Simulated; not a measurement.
# Property card for LiCrS2

Level of theory: DFT r2SCAN, scalar-relativistic, plane waves, PAW.

Cutoff 500 eV; k points 9×9×6 on the computed 4-atom cell (Γ-centred); Gaussian smearing, width 0.02 eV; collinear spin from starting moments 0 3.05 0 0 μB.

The structure is relaxed at this level of theory with its symmetry kept. Whether it is the stable form of this composition wasn't checked.

```cif
data_structure
_symmetry_space_group_name_H-M 'P-3m1'
_symmetry_Int_Tables_number 164
_cell_length_a 3.4961
_cell_length_b 3.4961
_cell_length_c 5.9912
_cell_angle_alpha 90.000
_cell_angle_beta 90.000
_cell_angle_gamma 120.000
_cell_volume 63.42
loop_
_atom_site_label
_atom_site_type_symbol
_atom_site_symmetry_multiplicity
_atom_site_Wyckoff_symbol
_atom_site_fract_x
_atom_site_fract_y
_atom_site_fract_z
_atom_site_occupancy
Li1 Li 1 b 0.00000 0.00000 0.50000 1
Cr1 Cr 1 a 0.00000 0.00000 0.00000 1
S1 S 2 d 0.33333 0.66667 0.22286 1
```

(1) Formation energy from the elements' standard states (uncorrected)?

(2) Generalised Kohn–Sham band gap?

(3) Löwdin character of the top 1 eV of the valence band?

(4) Löwdin character of the lowest 1 eV of the conduction band?

(5) Electron masses at the edge by Cartesian direction of the standard setting (m_e; degenerate bands sorted by energy; no spin-orbit coupling)?

(6) Hole masses at the edge by Cartesian direction of the standard setting (m_e; degenerate bands sorted by energy; no spin-orbit coupling)?

(7) Bulk modulus?

(8) Its pressure derivative?

(9) Bader charges (e)?

(10) Total moment?

(11) Site moments (μB; atoms counted from 1 over the whole cell)?

The state reached may not be the lowest one.

Only this magnetic start was tried.

Results:

(1) -1.296 eV/atom.

(2) 1.60 eV, indirect from (-0.130, 0.125, 0.432) to (0.266, 0.266, 0.000).

(3) Cr 3d 50 %, S 3p 47 %.

(4) Cr 3d 64 %, S 3p 26 %, unprojected 5 %.

(5) x: 0.53; y: 0.89; z: 1.3.

(6) x: 1.2; y: 3.5; z: 3.0.

(7) 66 GPa.

(8) 4.4.

(9) Li (1 in the cell) 0.90, Cr (1 in the cell) 1.41, S (2 in the cell) -1.15.

(10) 3.00 μB per cell.

(11) Cr (atom 2) 2.78, S (atom 3) -0.05, S (atom 4) -0.05.

Cost: 8 runs of about 8.9 core-minutes in all, on Intel Xeon Platinum 8559C (Emerald Rapids) (shared hosts).